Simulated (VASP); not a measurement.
# Zr5O8 (a cell with a defect) in VASP: a series of runs

Runs on Zr5O8 (a cell with a defect). Level: PBEsol. Tasks: single point.

Everything below comes from runs of VASP 6.6.1. Logs are shortened: lines on timing, memory, paths and dates and some standing lists are left out, and cuts for length are marked.

## 1. The structure

The cell holds a defect, 13 atoms: a = 5.090 Å, b = 5.090 Å, c = 5.090 Å, α = 90.00°, β = 90.00°, γ = 90.00°.

## 2. Single point, PBEsol

INCAR

```
PREC = Accurate ; ENCUT = 520
EDIFF = 1E-6 ; ISMEAR = 0
SIGMA = 0.02 ; LREAL = False
LASPH = True ; NELM = 100
ALGO = Normal ; ISIF = 2
LWAVE = False ; LCHARG = False
GGA = PS ; NBANDS = 66
```

KPOINTS

```
regular mesh
0
Gamma
  2 2 2
```

POSCAR

```
Zr5O8
1.0
    5.0900000000      0.0000000000      0.0000000000
    0.0000000000      5.0900000000      0.0000000000
    0.0000000000      0.0000000000      5.0900000000
Zr O
5 8
Direct
   -0.0055634405     -0.0022190282      0.0008666417
    0.4872575650      0.5049044969      0.0025416716
    0.4998535556      0.0100371263      0.5046879942
   -0.0083289880      0.5014238029      0.4990544910
    0.9838022470      0.4944452264     -0.0027595172
    0.2368545372      0.2484675743      0.2483061805
    0.7383309947      0.7454913163      0.7499452608
    0.7380313777      0.7474476996      0.2485336559
    0.2353101291      0.2486604505      0.7498082074
    0.7401111563      0.2510670113      0.7536142982
    0.2378320581      0.7486943299      0.2498366947
    0.2376885939      0.7478436042      0.7491912279
    0.7391629139      0.2493338897      0.2447911933
```

Potentials or basis: VASP PAW PBE potentials, release 64 (Zr_sv, O).

Launch:

```
$ cat potpaw_PBE.64/Zr_sv/POTCAR potpaw_PBE.64/O/POTCAR > POTCAR
$ mpirun -np 1 vasp_std > vasp.out
```

OUTCAR:

```text
PREC = Accurate
   ENCUT = 520
   EDIFF = 1E-6
   ISMEAR = 0
   LREAL = False
   LASPH = True
   NELM = 100
   ISIF = 2
   GGA = PS

 ion  position               nearest neighbor table
   1  0.994  0.998  0.001-   6 2.18  11 2.18   9 2.18  12 2.19  13 2.21   8 2.22  10 2.22   7 2.23
                             5 2.53   5 2.56   2 3.55   3 3.57   4 3.58   4 3.59   3 3.59   2 3.60
   2  0.487  0.505  0.003-   8 2.17  11 2.18   7 2.19  12 2.19  13 2.20   6 2.21  10 2.22   9 2.24
                             5 2.53   5 2.56   1 3.55   4 3.57   3 3.57   3 3.59   4 3.60   1 3.60
   3  0.500  0.010  0.505-  10 2.15  13 2.17   7 2.20   9 2.20   8 2.23   6 2.23  12 2.26  11 2.29
                             4 3.54   1 3.57   2 3.57   2 3.59   1 3.59   4 3.60   4 3.60   1 3.61
   4  0.992  0.501  0.499-  12 2.18  11 2.18   9 2.20   7 2.20   6 2.20   8 2.20  10 2.22  13 2.23
                             5 2.54   5 2.55   3 3.54   2 3.57   1 3.58   1 3.59   2 3.60   3 3.60
   5  0.984  0.494  0.997-  10 2.15  13 2.17   7 2.19   9 2.19   8 2.20   6 2.20  12 2.22  11 2.24
                             2 2.53   1 2.53   4 2.54   4 2.55   1 2.56   2 2.56
   6  0.237  0.248  0.248-   1 2.18   4 2.20   5 2.20   2 2.21   3 2.23
   7  0.738  0.745  0.750-   5 2.19   2 2.19   4 2.20   3 2.20   1 2.23
   8  0.738  0.747  0.249-   2 2.17   5 2.20   4 2.20   1 2.22   3 2.23
   9  0.235  0.249  0.750-   1 2.18   5 2.19   4 2.20   3 2.20   2 2.24
  10  0.740  0.251  0.754-   3 2.15   5 2.15   1 2.22   2 2.22   4 2.22
  11  0.238  0.749  0.250-   2 2.18   1 2.18   4 2.18   5 2.24   3 2.29
  12  0.238  0.748  0.749-   4 2.18   1 2.19   2 2.19   5 2.22   3 2.26
  13  0.739  0.249  0.245-   5 2.17   3 2.17   2 2.20   1 2.21   4 2.23

  LATTYP: Found a simple cubic cell.
 ALAT       =     5.0900000000

  Lattice vectors:

 A1 = (   5.0900000000,   0.0000000000,   0.0000000000)
 A2 = (   0.0000000000,   5.0900000000,   0.0000000000)
 A3 = (   0.0000000000,   0.0000000000,   5.0900000000)

Analysis of symmetry for initial positions (statically):
=====================================================================
 Subroutine PRICEL returns:
 Original cell was already a primitive cell.

 Routine SETGRP: Setting up the symmetry group for a
 simple cubic supercell.

 Subroutine GETGRP returns: Found  1 space group operations
 (whereof  1 operations were pure point group operations)
 out of a pool of 48 trial point group operations.

The static configuration has the point symmetry C_1 .

Analysis of symmetry for dynamics (positions and initial velocities):
=====================================================================
 Subroutine PRICEL returns:
 Original cell was already a primitive cell.

 Routine SETGRP: Setting up the symmetry group for a
 simple cubic supercell.

 Subroutine GETGRP returns: Found  1 space group operations
 (whereof  1 operations were pure point group operations)
 out of a pool of 48 trial point group operations.

The dynamic configuration has the point symmetry C_1 .

 Subroutine INISYM returns: Found  1 space group operations
 (whereof  1 operations are pure point group operations),
 and found     1 'primitive' translations

----------------------------------------------------------------------------------------

                                     Primitive cell

  volume of cell :     131.8722

  direct lattice vectors                    reciprocal lattice vectors
     5.090000000  0.000000000  0.000000000     0.196463654  0.000000000  0.000000000
     0.000000000  5.090000000  0.000000000     0.000000000  0.196463654  0.000000000
     0.000000000  0.000000000  5.090000000     0.000000000  0.000000000  0.196463654

  length of vectors
     5.090000000  5.090000000  5.090000000     0.196463654  0.196463654  0.196463654

  position of ions in fractional coordinates (direct lattice)
     0.994436560  0.997780972  0.000866642
     0.487257565  0.504904497  0.002541672
     0.499853556  0.010037126  0.504687994
     0.991671012  0.501423803  0.499054491
     0.983802247  0.494445226  0.997240483
     0.236854537  0.248467574  0.248306181
     0.738330995  0.745491316  0.749945261
     0.738031378  0.747447700  0.248533656
     0.235310129  0.248660450  0.749808207
     0.740111156  0.251067011  0.753614298
     0.237832058  0.748694330  0.249836695
[... 31 lines left out ...]
     0.000000000  0.098231827  0.000000000     0.000000000  0.500000000  0.000000000
     0.000000000  0.000000000  0.098231827     0.000000000  0.000000000  0.500000000

  Length of vectors
     0.098231827  0.098231827  0.098231827

  Shift w.r.t. Gamma in fractional coordinates (k-lattice)
     0.000000000  0.000000000  0.000000000

 Subroutine IBZKPT returns following result:
 ===========================================

 Found      8 irreducible k-points:

 Following reciprocal coordinates:
            Coordinates               Weight
  0.000000  0.000000  0.000000      1.000000
  0.500000  0.000000  0.000000      1.000000
  0.000000  0.500000  0.000000      1.000000
  0.000000  0.000000  0.500000      1.000000
  0.500000  0.500000  0.000000      1.000000
  0.000000  0.500000  0.500000      1.000000
  0.500000  0.000000  0.500000      1.000000
  0.500000  0.500000  0.500000      1.000000
   k-points           NKPTS =      8   k-points in BZ     NKDIM =      8   number of bands    NBANDS=     66
   number of dos      NEDOS =    301   number of ions     NIONS =     13
   total plane-waves  NPLWV =  64000
   dimension x,y,z NGX =    40 NGY =   40 NGZ =   40
   dimension x,y,z NGXF=    80 NGYF=   80 NGZF=   80
   ions per type =               5   8
   NGX,Y,Z   is equivalent  to a cutoff of  13.06, 13.06, 13.06 a.u.
   NGXF,Y,Z  is equivalent  to a cutoff of  26.13, 26.13, 26.13 a.u.
 SYSTEM =  unknown system
   PREC   = accura    normal or accurate (medium, high low for compatibility)
   ISTART =      0    job   : 0-new  1-cont  2-samecut
   ICHARG =      2    charge: 1-file 2-atom 10-const
   ISPIN  =      1    spin polarized calculation?
   LNONCOLLINEAR =      F non collinear calculations
   LSORBIT =      F    spin-orbit coupling
   LASPH  =      T    aspherical Exc in radial PAW
   ENCUT  =  520.0 eV  38.22 Ry    6.18 a.u.   9.46  9.46  9.46*2*pi/ulx,y,z
   NELM   =    100;   NELMIN=  2; NELMDL= -5     # of ELM steps
   EDIFF  = 0.1E-05   stopping-criterion for ELM
   LREAL  =      F    real-space projection
   EDIFFG = 0.1E-04   stopping-criterion for IOM
   NSW    =      0    number of steps for IOM
   IBRION =     -1    ionic relax: 0-MD 1-quasi-New 2-CG
   NFREE  =      0    steps in history (QN), initial steepest desc. (CG)
   ISIF   =      2    stress and relaxation
   ISYM   =      2    0-nonsym 1-usesym 2-fastsym
   POTIM  = 0.5000    time-step for ionic-motion
   TEBEG  =    0.0;   TEEND  =   0.0 temperature during run
   PSTRESS=    0.0 pullay stress
   NELECT =     108.0000    total number of electrons
   NUPDOWN=      -1.0000    fix difference up-down
   EMIN   =  10.00;   EMAX   =-10.00  energy-range for DOS
   EFERMI =   0.00;   METHOD = LEGACY
   ISMEAR =     0;   SIGMA  =   0.02  broadening in eV -4-tet -1-fermi 0-gaus
   EFERMI_NEDOS =   21; number of points for ismear=-14 and -15
   IALGO  =     38    algorithm
   IMIX   =      4    mixing-type and parameters
     AMIX     =   0.40;   BMIX     =  1.00
     AMIX_MAG =   1.60;   BMIX_MAG =  1.00
  volume/ion in A,a.u.               =      10.14        68.46
  Fermi-wavevector in a.u.,A,eV,Ry     =   1.531669  2.894435 31.919409  2.346010
  Thomas-Fermi vector in A             =   2.638982
   LORBIT       =      0    0 simple, 1 ext, 2 COOP (PROOUT), +10 PAW based schemes
   GGA     = PS    functional components
   LHFCALC =     F    Hartree Fock is set to
   AEXX    =    0.0000 exact exchange contribution
   IVDW    =     0    specifies the selected vdW correction
   LEPSILON=     F    determine dielectric tensor
   LRPA    =     F    only Hartree local field effects (RPA)
 non-spin polarized calculation
 Gauss-broadening in eV      SIGMA  =   0.02
  energy-cutoff  :      520.00
  volume of cell :      131.87
 maximum number of plane-waves:      3575
 NGX is ok and might be reduce to    40
   NGX = 19   NGY = 19   NGZ = 19

 number of electron     108.0000035 magnetization

 Free energy of the ion-electron system (eV)
  ---------------------------------------------------
  ext. energy  EPLUGINS =         0.00000000
  ---------------------------------------------------
  free energy    TOTEN  =      -122.95989092 eV

  energy without entropy =     -122.95700119  energy(sigma->0) =     -122.95844605

 E-fermi :  12.7463     XC(G=0): -12.7863

 val. band max:       12.7444473250   @ k =   0.5000   0.0000   0.5000
 cond. band min:      12.7478355133   @ k =   0.0000   0.5000   0.5000
 fundamental gap:      0.0033881882
 Fermi energy:        12.7462948560

 k-point     1 :       0.0000    0.0000    0.0000
  band No.  band energies     occupation
      1     -38.6712      2.00000
      2     -38.3691      2.00000
      3     -38.0306      2.00000
      4     -38.0228      2.00000
      5     -37.2121      2.00000
      6     -18.3312      2.00000
[... 541 lines left out ...]
     65      15.2137      0.00000
     66      15.5271      0.00000

------------------------ aborting loop because EDIFF is reached ----------------------------------------

  FORCE on cell =-STRESS in cart. coord.  units (eV):
  Direction    XX          YY          ZZ          XY          YZ          ZX
  --------------------------------------------------------------------------------------
  -------------------------------------------------------------------------------------
  Total       25.5680705     25.4502595     25.2070006     -0.1554445     -0.0104803     -0.0684264
  in kB      310.6384355    309.2070953    306.2516291     -1.8885678     -0.1273299     -0.8313438
  external PRESSURE =     308.6990533 kB  Pullay stress =       0.0000000 kB

 VOLUME and BASIS-vectors are now :
 -----------------------------------------------------------------------------
  energy-cutoff  :      520.00
  volume of cell :      131.87
      direct lattice vectors                 reciprocal lattice vectors
     5.090000000  0.000000000  0.000000000     0.196463654  0.000000000  0.000000000
     0.000000000  5.090000000  0.000000000     0.000000000  0.196463654  0.000000000
     0.000000000  0.000000000  5.090000000     0.000000000  0.000000000  0.196463654

 POSITION                                       TOTAL-FORCE (eV/Angst)
 -----------------------------------------------------------------------------------
      5.06168      5.07871      0.00441        -0.004853     -0.018636      0.003400
      2.48014      2.56996      0.01294        -0.006537      0.004715     -0.008926
      2.54425      0.05109      2.56886        -0.004325     -0.013676     -0.003120
      5.04761      2.55225      2.54019        -0.003418      0.008658      0.001272
      5.00755      2.51673      5.07595         0.003416      0.013344      0.000258
      1.20559      1.26470      1.26388         0.018868     -0.013898      0.021182
      3.75810      3.79455      3.81722        -0.013021      0.019738     -0.020090
      3.75658      3.80451      1.26504        -0.006825      0.016000      0.018617
      1.19773      1.26568      3.81652         0.010457     -0.012072     -0.017179
      3.76717      1.27793      3.83590        -0.006592     -0.017375     -0.017191
      1.21057      3.81085      1.27167         0.010633      0.012645      0.020787
      1.20983      3.80652      3.81338         0.015221      0.015653     -0.018749
      3.76234      1.26911      1.24599        -0.013023     -0.015097      0.019739
 -----------------------------------------------------------------------------------
    total drift:                               -0.000434      0.000735      0.000217

  FREE ENERGIE OF THE ION-ELECTRON SYSTEM (eV)
  ---------------------------------------------------
  free  energy   TOTEN  =      -122.9598909175 eV

  energy  without entropy=     -122.9570011865  energy(sigma->0) =     -122.95844605
```

It took 69 s on 1 thread of AMD EPYC 9R14 (Zen 4), shared host; peak memory 0.22 GiB.

Results:

* Free energy: -122.9599 eV
* Pressure: 30.9 GPa
* Largest force: 0.032 eV/Å
* Band gap on the k mesh: none (metal or under the smearing width)

Forces on the atoms (eV/Å):
```
Zr  -0.005 -0.019  0.003
Zr  -0.007  0.005 -0.009
Zr  -0.004 -0.014 -0.003
Zr  -0.003  0.009  0.001
Zr   0.003  0.013  0.000
O    0.019 -0.014  0.021
O   -0.013  0.020 -0.020
O   -0.007  0.016  0.019
O    0.010 -0.012 -0.017
O   -0.007 -0.017 -0.017
O    0.011  0.013  0.021
O    0.015  0.016 -0.019
O   -0.013 -0.015  0.020
```

Caveat: the k mesh is coarse (spacing up to 0.62 Å⁻¹), so the values aren't converged; the pressure on the cell as given is tens of GPa; the PAW data sets were made with another functional, which shifts forces and pressure a little.

## 3. Single point, PBEsol

INCAR

```
PREC = Accurate
ENCUT = 520
EDIFF = 1E-6
ISMEAR = 0
SIGMA = 0.02
LREAL = F
LASPH = T
NELM = 100
ALGO = Normal
ISIF = 2
LWAVE = F
LCHARG = F
GGA = PS
NBANDS = 66
```

KPOINTS is that of step 2.

POSCAR

```
Zr5O8
1.0
    5.0900000000      0.0000000000      0.0000000000
    0.0000000000      5.0900000000      0.0000000000
    0.0000000000      0.0000000000      5.0900000000
Zr O
5 8
Direct
    0.0050927175     -0.0028578157     -0.0010100166
    0.5119952178      0.5048529947     -0.0009037852
    0.4994878984      0.0057695552      0.4990363083
    0.0093173491      0.4969684872      0.4990296144
    1.0140439147      0.4942838531     -0.0009780400
    0.2625333272      0.2506353428      0.2438183115
    0.7590971674      0.7458706180      0.7497179852
    0.7591233035      0.7458935425      0.2483572735
    0.2625582373      0.2506537332      0.7542488216
    0.7593415409      0.2493531646      0.7511749207
    0.2630827331      0.7445424823      0.2470845491
    0.2630858255      0.7445255381      0.7509862811
    0.7593516677      0.2493450537      0.2468855365
```

Potentials or basis: VASP PAW PBE potentials, release 64 (Zr_sv, O).

Launch:

```
$ cat potpaw_PBE.64/Zr_sv/POTCAR potpaw_PBE.64/O/POTCAR > POTCAR
$ mpirun -np 1 vasp_std > vasp.out
```

It took 69 s on 1 thread of AMD EPYC 9R14 (Zen 4), shared host; peak memory 0.22 GiB.

It converged, with:

```yaml
Free_energy: -122.9586 eV
Pressure: 30.6 GPa
Largest_force: 0.027 eV/Å
Band_gap_on_the_k_mesh: none (metal or under the smearing width)
```

Forces in eV/Å, atoms in the order of the input:
```
Zr  -0.002 -0.007  0.000
Zr   0.010 -0.001 -0.002
Zr   0.009 -0.005  0.000
Zr  -0.005  0.005  0.001
Zr  -0.008  0.004 -0.001
O    0.014 -0.015  0.012
O   -0.014  0.017 -0.016
O   -0.014  0.017  0.017
O    0.013 -0.015 -0.012
O   -0.015 -0.015 -0.013
O    0.013  0.015  0.015
O    0.013  0.016 -0.014
O   -0.015 -0.015  0.014
```

Stress tensor (GPa, compression positive):
```
30.69  0.18  0.00
 0.18 31.23  0.00
 0.00  0.00 29.94
```

Levels at points of the mesh, in eV from the Fermi level:
| k point | band 50 | band 51 | band 52 | band 53 | band 54 | band 55 | band 56 | band 57 | band 58 | band 59 |
| --- | --- | --- | --- | --- | --- | --- | --- | --- | --- | --- |
| (0.00, 0.00, 0.00) | -4.77 | -4.59 | -4.57 | -4.20 | -4.17 | -0.04 | 0.19 | 0.26 | 0.46 | 0.57 |
| (0.50, 0.00, 0.00) | -4.79 | -4.79 | -4.37 | -4.24 | -1.94 | 0.19 | 0.19 | 0.59 | 0.82 | 0.87 |
| (0.00, 0.50, 0.00) | -4.79 | -4.78 | -4.38 | -4.24 | -1.87 | 0.09 | 0.26 | 0.62 | 0.79 | 0.90 |
| (0.00, 0.00, 0.50) | -4.79 | -4.78 | -4.38 | -4.23 | -1.87 | 0.07 | 0.27 | 0.71 | 0.72 | 0.90 |
| (0.50, 0.50, 0.00) | -5.06 | -5.00 | -4.79 | -2.92 | -0.08 | -0.03 | 0.10 | 0.37 | 0.80 | 0.86 |
| (0.00, 0.50, 0.50) | -5.09 | -5.07 | -4.82 | -2.86 | -0.06 | 0.03 | 0.03 | 0.28 | 0.80 | 0.82 |
| (0.50, 0.00, 0.50) | -5.08 | -5.01 | -4.79 | -2.90 | -0.05 | 0.04 | 0.05 | 0.31 | 0.79 | 0.88 |
| (0.50, 0.50, 0.50) | -5.71 | -5.71 | -5.64 | 0.18 | 0.18 | 0.21 | 0.30 | 0.31 | 0.48 | 0.50 |

Caveat: the k mesh is coarse (spacing up to 0.62 Å⁻¹), so the values aren't converged; the pressure on the cell as given is tens of GPa; the PAW data sets were made with another functional, which shifts forces and pressure a little.
